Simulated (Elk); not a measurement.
Nd: computed DOS

```cif
data_structure
_symmetry_space_group_name_H-M 'P 1'
_symmetry_Int_Tables_number 1
_cell_length_a 3.4768
_cell_length_b 3.4768
_cell_length_c 3.4768
_cell_angle_alpha 60.000
_cell_angle_beta 60.000
_cell_angle_gamma 60.000
_cell_volume 29.72
loop_
_atom_site_label
_atom_site_type_symbol
_atom_site_fract_x
_atom_site_fract_y
_atom_site_fract_z
_atom_site_occupancy
Nd1 Nd 0.00000 0.00000 0.00000 1
```

The runs use the primitive cell with vectors (0.000, 2.458, 2.458), (2.458, 0.000, 2.458), (2.458, 2.458, 0.000) Å, to which the k mesh refers.

The cell is COD entry 1538695, as deposited and not checked against the literature; nothing was relaxed.

Where the f shell is localised, expect the real compound to differ from this run without U.

Runs of this kind can end on a higher state of the open shell or of the magnetic order, so this needn't be the ground state of the method.

No spin–orbit coupling, which matters for the heavy atoms here.

Theory: Elk 11.2.3 with local patches, DFT, PBE, all-electron APW+lo, Dirac cores, scalar-relativistic bands.

Sampling and basis: a Γ-centred 12×12×12 k mesh, Fermi–Dirac smearing of 0.0544 eV, R·Kmax = 8 on the mean sphere radius, lmax = 10, spin-polarised from start moments Nd up, ending with a cell moment of 4.06 μB; no run of a second program bears this one out, and levels, gaps and moments can depend on Elk's basis and start.

States per eV and cell, averaged over 0.4 eV, from -4.0 to 1.2 eV, with energies (bin centres) from the Fermi level; empty bins are left out. The partial columns, the largest 5 alone, are parts inside the muffin-tin spheres by angular momentum, or the part between the spheres (interstitial), summed over atoms of an element and both spins.

```json
{"E (eV)": "-3.9", "spin-up": "0.01", "spin-down": "0.00", "Nd f": "0.00", "interstitial": "0.00", "Nd d": "0.00", "Nd s": "0.00", "Nd p": "0.00"}
{"E (eV)": "-3.5", "spin-up": "0.03", "spin-down": "0.00", "Nd f": "0.00", "interstitial": "0.02", "Nd d": "0.00", "Nd s": "0.01", "Nd p": "0.00"}
{"E (eV)": "-3.1", "spin-up": "0.04", "spin-down": "0.00", "Nd f": "0.00", "interstitial": "0.03", "Nd d": "0.00", "Nd s": "0.01", "Nd p": "0.00"}
{"E (eV)": "-2.7", "spin-up": "0.07", "spin-down": "0.01", "Nd f": "0.00", "interstitial": "0.05", "Nd d": "0.00", "Nd s": "0.02", "Nd p": "0.00"}
{"E (eV)": "-2.3", "spin-up": "0.19", "spin-down": "0.03", "Nd f": "0.00", "interstitial": "0.14", "Nd d": "0.04", "Nd s": "0.04", "Nd p": "0.01"}
{"E (eV)": "-2.0", "spin-up": "0.54", "spin-down": "0.05", "Nd f": "0.02", "interstitial": "0.34", "Nd d": "0.14", "Nd s": "0.07", "Nd p": "0.02"}
{"E (eV)": "-1.6", "spin-up": "0.89", "spin-down": "0.12", "Nd f": "0.06", "interstitial": "0.54", "Nd d": "0.30", "Nd s": "0.09", "Nd p": "0.03"}
{"E (eV)": "-1.2", "spin-up": "0.95", "spin-down": "0.33", "Nd f": "0.13", "interstitial": "0.63", "Nd d": "0.40", "Nd s": "0.08", "Nd p": "0.03"}
{"E (eV)": "-0.8", "spin-up": "1.65", "spin-down": "0.67", "Nd f": "1.05", "interstitial": "0.71", "Nd d": "0.45", "Nd s": "0.08", "Nd p": "0.04"}
{"E (eV)": "-0.4", "spin-up": "5.83", "spin-down": "0.89", "Nd f": "4.94", "interstitial": "1.01", "Nd d": "0.64", "Nd s": "0.07", "Nd p": "0.07"}
{"E (eV)": "0.0", "spin-up": "4.28", "spin-down": "0.72", "Nd f": "3.69", "interstitial": "0.73", "Nd d": "0.46", "Nd s": "0.04", "Nd p": "0.07"}
{"E (eV)": "0.4", "spin-up": "4.64", "spin-down": "0.58", "Nd f": "4.25", "interstitial": "0.53", "Nd d": "0.34", "Nd s": "0.02", "Nd p": "0.07"}
{"E (eV)": "0.7", "spin-up": "2.65", "spin-down": "1.05", "Nd f": "2.56", "interstitial": "0.58", "Nd d": "0.48", "Nd s": "0.01", "Nd p": "0.06"}
{"E (eV)": "1.1", "spin-up": "1.32", "spin-down": "1.01", "Nd f": "1.24", "interstitial": "0.52", "Nd d": "0.50", "Nd s": "0.01", "Nd p": "0.06"}
```

(1) Which of the resolved shells contributes most within 0.3 eV of the Fermi level?

(2) Where is the centre of the filled Nd f states between -15 eV and the top of the filled states?

## Answers

(1) Nd f, with 77 % of all states there; Nd d follows with 8 %.

(2) -0.40 eV from the Fermi level.

Cost: the Elk run behind this took 2 min of wall time on one thread (processor not recorded). Launch command: `OMP_NUM_THREADS=1 elk`.
